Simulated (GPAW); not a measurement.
**IrOs in GPAW: convergence with k mesh**

IrOs:

```xyz
2
Lattice="2.7436 0.0000 0.0000 -1.3718 2.3760 0.0000 0.0000 0.0000 4.3609" Properties=species:S:1:pos:R:3 pbc="T T T"
Ir    0.0000    1.5840    2.1804
Os    0.0000    0.0000    0.0000
```

The cell comes from a database or a generator and needn't be the stable form of this composition.

```yaml
Program: GPAW 26.7.0
Task: convergence study
Functional: LDA
Potentials_or_basis: the program's PAW data sets (release 1.2.1) made for this functional
Cutoff: 600 eV
Basis: pw
k_mesh: 3 × 3 × 2
Occupations: fermi-dirac, width 0.05 eV
Spin: no spin polarisation
```

These are the settings of the first run; the series varies k mesh, with any setting tied to it.

Hardware: 1 thread of Arm Neoverse V2, with other jobs on the host.

| k mesh | energy less the tightest run, at zero smearing (meV/atom) | pressure (GPa) | SCF cycles | CPU time (s) | peak memory (GiB) |
| --- | --- | --- | --- | --- | --- |
| 3 × 3 × 2 | 523.61 | -4.73 | 11 | 3.6 | 0.14 |
| 4 × 4 × 2 | -140.12 | -18.69 | 10 | 4.1 | 0.14 |
| 5 × 5 × 3 | -3.53 | -15.63 | 11 | 5.1 | 0.14 |
| 6 × 6 × 3 | 37.52 | -14.31 | 11 | 6.3 | 0.15 |
| 7 × 7 × 4 | 10.56 | -15.36 | 11 | 10 | 0.15 |
| 8 × 8 × 5 | -7.17 | -15.23 | 11 | 12 | 0.15 |
| 10 × 10 × 6 | 1.06 | -15.23 | 11 | 21 | 0.17 |
| 12 × 12 × 7 | -2.49 | -15.30 | 11 | 28 | 0.18 |
| 15 × 15 × 8 | 0.00 | -15.21 | 12 | 51 | 0.22 |

Against the tightest run, the pressure stays within 0.1 GPa from 8 × 8 × 5 on. Not settled before the last step: the energy (to 1 meV/atom). Meshes of other sizes hit other points, so gaps and Fermi surfaces needn't settle smoothly. The tightest run that finished is the yardstick and may itself not be fully converged.

Caveat, for the tightest run too: so large a pressure means that the cell lies far from this level's equilibrium, or that cutoff or potentials fall short. Spin-orbit coupling is left out, which matters for the levels of Ir, Os.
